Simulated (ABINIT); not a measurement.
# BAs (F-43m) in ABINIT: settings compared

Aim: see how the results for BAs move with the level of theory and the settings. Levels: OLYP, BLYP, revPBE, LDA. Tasks: equation of state, band structure.

All numbers are computed with ABINIT 10.8.3 (patched build); they aren't measurements. Logs are shortened: lines on timing, memory, paths and dates and some standing lists are left out, and cuts for length are marked. The log counts tension as positive stress, the text compression.

**Measured values to compare with.**

“Basic Physical Properties of Cubic Boron Arsenide”, 2019, arxiv:1911.11281 quotes, for a bulk crystal of BAs: bulk modulus 148 GPa.

The results are compared with them further down.

### Step 1. Starting point

It takes space group F-43m (No. 216, cubic). The conventional cell has a = 4.777 Å, b = 4.777 Å, c = 4.777 Å, α = 90.00°, β = 90.00°, γ = 90.00°. Around As (site symmetry -43m) lie 4 B at 2.07 Å. B (site symmetry -43m) is surrounded by 4 As at 2.07 Å.

### Step 2. Equation of state, OLYP

Input file run.abi:

```
ndtset 7
getwfk -1
scalecart1 3*0.9795861087
scalecart2 3*0.9864848297
scalecart3 3*0.9932883884
scalecart4 3*1.0000000000
scalecart5 3*1.0066227096
scalecart6 3*1.0131594038
scalecart7 3*1.0196128224

pp_dirpath "./"
pseudos "As.GGA_PBE-JTH_sp.xml, B.GGA_PBE-JTH.xml"

acell 3*1.0 Angstrom
rprim
     0.0000000000     2.3885000000     2.3885000000
     2.3885000000     0.0000000000     2.3885000000
     2.3885000000     2.3885000000     0.0000000000
ntypat 2
znucl 33 5
natom 2
typat 1 2
xred
     0.7500000000     0.7500000000     0.7500000000
     0.0000000000     0.0000000000     0.0000000000

ecut 15.0
pawecutdg 30.0

kptopt 1
ngkpt 10 10 10
nshiftk 1
shiftk 0.0 0.0 0.0

ixc -110131

nband 8
occopt 3
tsmear 0.05 eV

nstep 100
tolvrs 1.0e-9

iomode 3
prtwf 1
prtden 0
prteig 0
prtebands 0
enunit 1
```

Potentials or basis: JTH PAW PBE v2.0 sp.

Command:

```sh
abinit run.abi > log 2>&1
```

run.abo:

```text
.Version 10.8.3 of ABINIT
 DATASET    1 : space group F-4 3 m (#216); Bravais cF (face-center cubic)
================================================================================
 Values of the parameters that define the memory need for DATASET  1.
     intxc =       0    ionmov =       0      iscf =      17    lmnmax =       8
     lnmax =       4     mgfft =      24  mpssoang =       2    mqgrid =    3001
     natom =       2  nloc_mem =       2    nspden =       1   nspinor =       1
    nsppol =       1      nsym =      24    n1xccc =       1    ntypat =       2
    occopt =       3   xclevel =       2
       mpw =         495          nfft =       13824          nkpt =          47
 PAW method is used; the additional fine FFT grid is defined by:
   mgfftf=        32    nfftf =     32768
================================================================================
================================================================================
[... 71 lines left out ...]
 DATASET    7 : space group F-4 3 m (#216); Bravais cF (face-center cubic)
================================================================================
 Values of the parameters that define the memory need for DATASET  7.
     intxc =       0    ionmov =       0      iscf =      17    lmnmax =       8
     lnmax =       4     mgfft =      24  mpssoang =       2    mqgrid =    3001
     natom =       2  nloc_mem =       2    nspden =       1   nspinor =       1
    nsppol =       1      nsym =      24    n1xccc =       1    ntypat =       2
    occopt =       3   xclevel =       2
       mpw =         552          nfft =       13824          nkpt =          47
 PAW method is used; the additional fine FFT grid is defined by:
   mgfftf=        36    nfftf =     46656
================================================================================
================================================================================

--------------------------------------------------------------------------------
------------- Echo of variables that govern the present computation ------------
--------------------------------------------------------------------------------
 -outvars: echo values of preprocessed input variables --------
            acell      1.8897261259E+00  1.8897261259E+00  1.8897261259E+00 Bohr
              amu      7.49215900E+01  1.08110000E+01
             ecut      1.50000000E+01 Hartree
           enunit           1
           getwfk          -1
              ixc     -110131
           jdtset        1    2    3    4    5    6    7
         kptrlatt       10    0    0      0   10    0      0    0   10
          kptrlen1     6.25290353E+01
          kptrlen2     6.29693952E+01
          kptrlen3     6.34036806E+01
          kptrlen4     6.38320968E+01
          kptrlen5     6.42548383E+01
          kptrlen6     6.46720892E+01
          kptrlen7     6.50840244E+01
            natom           2
            nband           8
           ndtset           7
            ngfft          24      24      24
          ngfftdg1         32      32      32
          ngfftdg2         32      32      32
          ngfftdg3         32      32      32
          ngfftdg4         32      32      32
          ngfftdg5         32      32      32
          ngfftdg6         32      32      32
          ngfftdg7         36      36      36
             nkpt          47
            nstep         100
             nsym          24
           ntypat           2
           occopt           3
        pawecutdg      3.00000000E+01 Hartree
         pawxcdev           0
           prtden           0
        prtebands           0
           prteig           0
            rprim1     0.0000000000E+00  2.3397414206E+00  2.3397414206E+00
                       2.3397414206E+00  0.0000000000E+00  2.3397414206E+00
                       2.3397414206E+00  2.3397414206E+00  0.0000000000E+00
            rprim2     0.0000000000E+00  2.3562190157E+00  2.3562190157E+00
                       2.3562190157E+00  0.0000000000E+00  2.3562190157E+00
                       2.3562190157E+00  2.3562190157E+00  0.0000000000E+00
            rprim3     0.0000000000E+00  2.3724693157E+00  2.3724693157E+00
                       2.3724693157E+00  0.0000000000E+00  2.3724693157E+00
                       2.3724693157E+00  2.3724693157E+00  0.0000000000E+00
            rprim4     0.0000000000E+00  2.3885000000E+00  2.3885000000E+00
                       2.3885000000E+00  0.0000000000E+00  2.3885000000E+00
                       2.3885000000E+00  2.3885000000E+00  0.0000000000E+00
            rprim5     0.0000000000E+00  2.4043183419E+00  2.4043183419E+00
                       2.4043183419E+00  0.0000000000E+00  2.4043183419E+00
                       2.4043183419E+00  2.4043183419E+00  0.0000000000E+00
            rprim6     0.0000000000E+00  2.4199312360E+00  2.4199312360E+00
[... 36 lines left out ...]
            xcart7     6.9032032496E+00  6.9032032496E+00  6.9032032496E+00
                       0.0000000000E+00  0.0000000000E+00  0.0000000000E+00
             xred      7.5000000000E-01  7.5000000000E-01  7.5000000000E-01
                       0.0000000000E+00  0.0000000000E+00  0.0000000000E+00
            znucl       33.00000    5.00000

================================================================================

 chkinp: Checking input parameters for consistency, jdtset=   1.

 chkinp: Checking input parameters for consistency, jdtset=   2.
[... 31 lines left out ...]
 getcut: wavevector=  0.0000  0.0000  0.0000  ngfft=  24  24  24
         ecut(hartree)=     15.000   => boxcut(ratio)=   2.20150

 getcut : COMMENT -
  Note that boxcut > 2.2 ; recall that boxcut=Gcut(box)/Gcut(sphere) = 2
  is sufficient for exact treatment of convolution.
  Such a large boxcut is a waste : you could raise ecut
  e.g. ecut=   18.174764 Hartrees makes boxcut=2

 Fine grid specifications (used for densities):

 getcut: wavevector=  0.0000  0.0000  0.0000  ngfft=  32  32  32
         ecut(hartree)=     30.000   => boxcut(ratio)=   2.07559

--- Pseudopotential description ------------------------------------------------
- pspini: atom type   1  psp file is ./As.GGA_PBE-JTH_sp.xml
 Pseudopotential format is: paw10
 basis_size (lnmax)=  4 (lmn_size=  8), orbitals=   0   0   1   1
 Spheres core radius: rc_sph= 2.10391912
 Shapefunction is BESSEL type: shapef(r,l)=aa(1,l)*jl(q(1,l)*r)+aa(2,l)*jl(q(2,l)*r)
 Radius for shape functions =  1.80731519
 Compensation charge density is not taken into account in XC energy/potential

- pspini: atom type   2  psp file is ./B.GGA_PBE-JTH.xml
 Pseudopotential format is: paw10
 basis_size (lnmax)=  4 (lmn_size=  8), orbitals=   0   0   1   1
 Spheres core radius: rc_sph= 1.70616958
 Shapefunction is SIN type: shapef(r)=[sin(pi*r/rshp)/(pi*r/rshp)]**2
 Radius for shape functions =  1.40269776
 Compensation charge density is not taken into account in XC energy/potential

   3.27472520E+02                                ecore*ucvol(ha*bohr**3)
--------------------------------------------------------------------------------

================================================================================

--- !BeginCycle
iteration_state: {dtset: 1, }
solver: {iscf: 17, nstep: 100, nline: 4, wfoptalg: 10, }
tolerances: {tolvrs: 1.00E-09, }
...
[... 1033 lines left out ...]
 getcut: wavevector=  0.0000  0.0000  0.0000  ngfft=  36  36  36
         ecut(hartree)=     30.000   => boxcut(ratio)=   2.24338

 getcut : COMMENT -
  Note that boxcut > 2.2 ; recall that boxcut=Gcut(box)/Gcut(sphere) = 2
  is sufficient for exact treatment of convolution.
  Such a large boxcut is a waste : you could raise ecut
  e.g. ecut=   37.745568 Hartrees makes boxcut=2

--------------------------------------------------------------------------------

-inwffil : will read wavefunctions from disk file runo_DS6_WFK.nc

================================================================================
[... 135 lines left out ...]
-Cartesian components of stress tensor (GPa)         [Pressure= -4.7459E+00 GPa]
- sigma(1 1)=  4.74592738E+00  sigma(3 2)=  0.00000000E+00
- sigma(2 2)=  4.74592738E+00  sigma(3 1)=  0.00000000E+00
- sigma(3 3)=  4.74592738E+00  sigma(2 1)=  0.00000000E+00

== END DATASET(S) ==============================================================
================================================================================

 -outvars: echo values of variables after computation  --------
            acell      1.8897261259E+00  1.8897261259E+00  1.8897261259E+00 Bohr
           etotal1    -9.2049081097E+00
           etotal2    -9.2062445422E+00
           etotal3    -9.2071630055E+00
           etotal4    -9.2076913430E+00
           etotal5    -9.2078639525E+00
           etotal6    -9.2077205190E+00
           etotal7    -9.2072823563E+00
            fcart1    -0.0000000000E+00 -0.0000000000E+00 -0.0000000000E+00
                      -0.0000000000E+00 -0.0000000000E+00 -0.0000000000E+00
            fcart2    -3.0236715659E-29 -3.0236715659E-29  9.0710146976E-29
                       3.0236715659E-29  3.0236715659E-29 -9.0710146976E-29
            fcart3    -0.0000000000E+00 -0.0000000000E+00 -0.0000000000E+00
                      -0.0000000000E+00 -0.0000000000E+00 -0.0000000000E+00
            fcart4    -3.1692315128E-29 -3.1692315128E-29  9.5076945385E-29
                       3.1692315128E-29  3.1692315128E-29 -9.5076945385E-29
            fcart5    -9.2599432404E-31  2.7779829721E-30 -9.2599432404E-31
                       9.2599432404E-31 -2.7779829721E-30  9.2599432404E-31
[... 38 lines left out ...]
                       0.0000000000E+00  0.0000000000E+00  0.0000000000E+00
           xangst1     3.5096121309E+00  3.5096121309E+00  3.5096121309E+00
                       0.0000000000E+00  0.0000000000E+00  0.0000000000E+00
           xangst2     3.5343285236E+00  3.5343285236E+00  3.5343285236E+00
                       0.0000000000E+00  0.0000000000E+00  0.0000000000E+00
           xangst3     3.5587039735E+00  3.5587039735E+00  3.5587039735E+00
                       0.0000000000E+00  0.0000000000E+00  0.0000000000E+00
           xangst4     3.5827500000E+00  3.5827500000E+00  3.5827500000E+00
                       0.0000000000E+00  0.0000000000E+00  0.0000000000E+00
           xangst5     3.6064775128E+00  3.6064775128E+00  3.6064775128E+00
                       0.0000000000E+00  0.0000000000E+00  0.0000000000E+00
           xangst6     3.6298968540E+00  3.6298968540E+00  3.6298968540E+00
                       0.0000000000E+00  0.0000000000E+00  0.0000000000E+00
           xangst7     3.6530178395E+00  3.6530178395E+00  3.6530178395E+00
                       0.0000000000E+00  0.0000000000E+00  0.0000000000E+00
             xred      7.5000000000E-01  7.5000000000E-01  7.5000000000E-01
                       0.0000000000E+00  0.0000000000E+00  0.0000000000E+00
 Calculation completed.
```

Run time: 37 s. Hardware: 1 thread of Arm Neoverse V2, shared host; peak memory 0.12 GiB.

Results:

* Equilibrium volume: 13.91 Å³/atom
* Bulk modulus: 131 GPa
* Pressure derivative of the bulk modulus: 3.7

Energy against volume, from the lowest point:
| volume (Å³/atom) | energy (meV/atom) |
| --- | --- |
| 12.809 | 40.22 |
| 13.081 | 22.03 |
| 13.354 | 9.54 |
| 13.626 | 2.35 |
| 13.899 | 0.00 |
| 14.171 | 1.95 |
| 14.444 | 7.91 |

Caveat: pressures at fixed basis lie under the slope of the energies; the PAW data sets were made with another functional, which shifts forces and pressure a little; this set keeps more shells in the core, which shifts pressures and gaps.

### Step 3. Equation of state, BLYP

Changes to run.abi since step 2:

```diff
@@ -1 +1,2 @@
+# Datasets: one volume each
 ndtset 7
@@ -10,5 +11,7 @@
 
+# Pseudopotentials
 pp_dirpath "./"
-pseudos "As.GGA_PBE-JTH_sp.xml, B.GGA_PBE-JTH.xml"
+pseudos "As.GGA_PBE-JTH.xml, B.GGA_PBE-JTH.xml"
 
+# Structure
 acell 3*1.0 Angstrom
@@ -26,5 +29,7 @@
 
-ecut 15.0
+# Plane-wave basis
+ecut 408.170794 eV
 pawecutdg 30.0
 
+# k points
 kptopt 1
@@ -34,5 +39,7 @@
 
-ixc -110131
+# Exchange and correlation
+ixc -106131
 
-nband 8
+# Bands and occupations
+nband 13
 occopt 3
@@ -40,2 +47,3 @@
 
+# SCF cycle
 nstep 100
@@ -43,2 +51,3 @@
 
+# Output
 iomode 3
@@ -48,2 +57 @@
 prtebands 0
-enunit 1
```

Potentials or basis: JTH PAW PBE v2.0.

Command:

```sh
abinit run.abi > log 2>&1
```

Run time: 63 s. Hardware: 1 thread of Arm Neoverse V2, shared host; peak memory 0.13 GiB.

The run converged. Its results:

```
Equilibrium volume : 14.44 Å³/atom (rough: see the caveat)
Bulk modulus       : 117 GPa (rough)
```

Energy against volume, from the lowest point:
| volume (Å³/atom) | energy (meV/atom) |
| --- | --- |
| 12.809 | 82.77 |
| 13.081 | 55.39 |
| 13.354 | 34.15 |
| 13.626 | 18.49 |
| 13.899 | 7.92 |
| 14.171 | 1.87 |
| 14.444 | 0.00 |

Caveat: pressures at fixed basis lie under the slope of the energies; the minimum lies near or beyond the end of the volumes run; the PAW data sets were made with another functional, which shifts forces and pressure a little.

### Step 4. Band structure, revPBE

Input file run.abi:

```
# Datasets: ground state, then fixed potential
ndtset 2

# Pseudopotentials
pp_dirpath "./"
pseudos "As.GGA_PBE-JTH.xml, B.GGA_PBE-JTH.xml"

# Structure
acell 6.3832096775 6.3832096775 6.3832096775
rprim
     0.0000000000     0.7071067812     0.7071067812
     0.7071067812     0.0000000000     0.7071067812
     0.7071067812     0.7071067812     0.0000000000
ntypat 2
znucl 33 5
natom 2
typat 1 2
xred
     0.7500000000     0.7500000000     0.7500000000
     0.0000000000     0.0000000000     0.0000000000

# Plane-wave basis
ecut 408.170794 eV
pawecutdg 30.0

# Exchange and correlation
ixc 14

# Bands and occupations
occopt 3
tsmear 0.00183747

# SCF cycle
nstep 100

# Output
iomode 3
prtwf 0
prteig 0
prtebands 0
prtden1 1
prtvha1 1
prtvclmb1 1
prtpot1 1

# Dataset 1
kptopt1 1
ngkpt1 10 10 10
nshiftk1 1
shiftk1 0.0 0.0 0.0
nband1 13
tolvrs1 1.0e-9

# Dataset 2: bands along G-X-W-K-G-L-U-W-L-K
iscf2 -2
getden2 1
nband2 17
nbdbuf2 2
tolwfr2 1.0e-12
kptopt2 -9
ndivsm2 6
prteig2 1
prtvol2 -3
kptbounds2
     0.0000000000     0.0000000000     0.0000000000
     0.5000000000     0.0000000000     0.5000000000
     0.5000000000     0.2500000000     0.7500000000
     0.3750000000     0.3750000000     0.7500000000
     0.0000000000     0.0000000000     0.0000000000
     0.5000000000     0.5000000000     0.5000000000
     0.6250000000     0.2500000000     0.6250000000
     0.5000000000     0.2500000000     0.7500000000
     0.5000000000     0.5000000000     0.5000000000
     0.3750000000     0.3750000000     0.7500000000
```

Command:

```sh
abinit run.abi > log 2>&1
```

Wall time 23 s (1 thread of Arm Neoverse V2, shared host); peak memory 0.11 GiB.

The run converged. Its results:

```yaml
Free_energy: -3174.4798 eV
Pressure: 4.8 GPa
Band_gap_on_the_k_mesh: 1.20 eV, indirect (least direct gap 3.27 eV)
Band_gap_along_the_path: 1.20 eV, indirect (least direct gap 3.27 eV)
Valence_electrons_inside_the_program's_atomic_spheres: As 12.80; B 1.78
```

Levels at the corners of the path, in eV from the valence-band top:
```tsv
point	band 7	band 8	band 9	band 10	band 11	band 12
Γ	0.00	0.00	0.00	3.27	3.27	3.27
X	-8.55	-4.09	-4.09	1.44	1.48	11.44
W	-8.09	-5.48	-5.19	5.29	5.96	6.85
K	-8.17	-5.94	-3.49	2.06	5.57	9.25
Γ	0.00	0.00	0.00	3.27	3.27	3.27
L	-8.79	-1.83	-1.83	2.69	4.79	4.79
U	-8.17	-5.94	-3.49	2.06	5.57	9.25
W	-8.09	-5.48	-5.19	5.29	5.96	6.85
L	-8.79	-1.83	-1.83	2.69	4.79	4.79
K	-8.17	-5.94	-3.49	2.06	5.57	9.25
```

Caveat: the PAW data sets were made with another functional, which shifts forces and pressure a little. revPBE gaps usually lie below the measured ones, often by a third to a half.

### Step 5. Equation of state, LDA

Input file run.abi:

```
# Datasets: one volume each
ndtset 7
getwfk -1
scalecart1 3*0.9795861087
scalecart2 3*0.9864848297
scalecart3 3*0.9932883884
scalecart4 3*1.0000000000
scalecart5 3*1.0066227096
scalecart6 3*1.0131594038
scalecart7 3*1.0196128224

# Pseudopotentials
pp_dirpath "./"
pseudos "As.LDA_PW-JTH.xml, B.LDA_PW-JTH.xml"

# Structure
acell 3*1.0
rprim
     0.0000000000     4.5136108487     4.5136108487
     4.5136108487     0.0000000000     4.5136108487
     4.5136108487     4.5136108487     0.0000000000
ntypat 2
znucl 33 5
natom 2
typat 1 2
xred
     0.7500000000     0.7500000000     0.7500000000
     0.0000000000     0.0000000000     0.0000000000

# Plane-wave basis
ecut 21.0
pawecutdg 42.0

# k points
kptopt 1
ngkpt 10 10 10
nshiftk 1
shiftk 0.0 0.0 0.0

# Exchange and correlation
ixc 7

# Bands and occupations
nband 13
occopt 3
tsmear 0.05 eV

# SCF cycle
nstep 100
tolvrs 1.0e-9

# Output
iomode 3
prtwf 1
prtden 0
prteig 0
prtebands 0
enunit 2
```

Potentials or basis: JTH PAW LDA v2.0.

Command:

```sh
abinit run.abi > log 2>&1
```

Wall time 82 s (1 thread of Arm Neoverse V2, shared host); peak memory 0.13 GiB.

Results (log left out):

```
Equilibrium volume                      : 13.23 Å³/atom
Bulk modulus                            : 148 GPa
Pressure derivative of the bulk modulus : 4.2
```

Energy against volume, from the lowest point:
| volume (Å³/atom) | energy (meV/atom) |
| --- | --- |
| 12.809 | 6.22 |
| 13.081 | 0.36 |
| 13.354 | 0.00 |
| 13.626 | 4.58 |
| 13.899 | 13.61 |
| 14.171 | 26.63 |
| 14.444 | 43.23 |

Caveat: pressures at fixed basis lie under the slope of the energies.

### Step 6. The runs side by side

```csv
task,level,potentials or basis,cutoff (eV),fine-grid cutoff,V0 of scaled cells (Å³/atom),B0 (GPa)
equation of state,OLYP,JTH PAW PBE v2.0 sp,408,816.342 eV,13.91,131
equation of state,BLYP,JTH PAW PBE v2.0,408,816.342 eV,-,-
band structure,revPBE,JTH PAW PBE v2.0,408,816.342 eV,-,-
equation of state,LDA,JTH PAW LDA v2.0,571,1142.88 eV,13.23,148
```

Alike in all rows: no spin polarisation; cell as given; k mesh 10 × 10 × 10; smearing fermi-dirac 0.05 eV.

Caveats: pressures at fixed basis lie under the slope of the energies (some runs); the PAW data sets were made with another functional, which shifts forces and pressure a little (some runs); this set keeps more shells in the core, which shifts pressures and gaps (some runs); the minimum lies near or beyond the end of the volumes run (some runs).

Absolute energies hang on the potentials; compare differences alone.

### Step 7. Against experiment

Step 2. Against the measured bulk modulus of BAs, 148 GPa (quoted in “Basic Physical Properties of Cubic Boron Arsenide”, 2019, arxiv:1911.11281), the calculated 131 GPa is off by -11.7 %. The fit is for a static lattice scaled at fixed shape and fixed fractional positions.

Step 5. Measured bulk modulus of BAs: 148 GPa (quoted in “Basic Physical Properties of Cubic Boron Arsenide”, 2019, arxiv:1911.11281). This calculation gives 148 GPa (-0.2 %). The fit is for a static lattice scaled at fixed shape and fixed fractional positions.
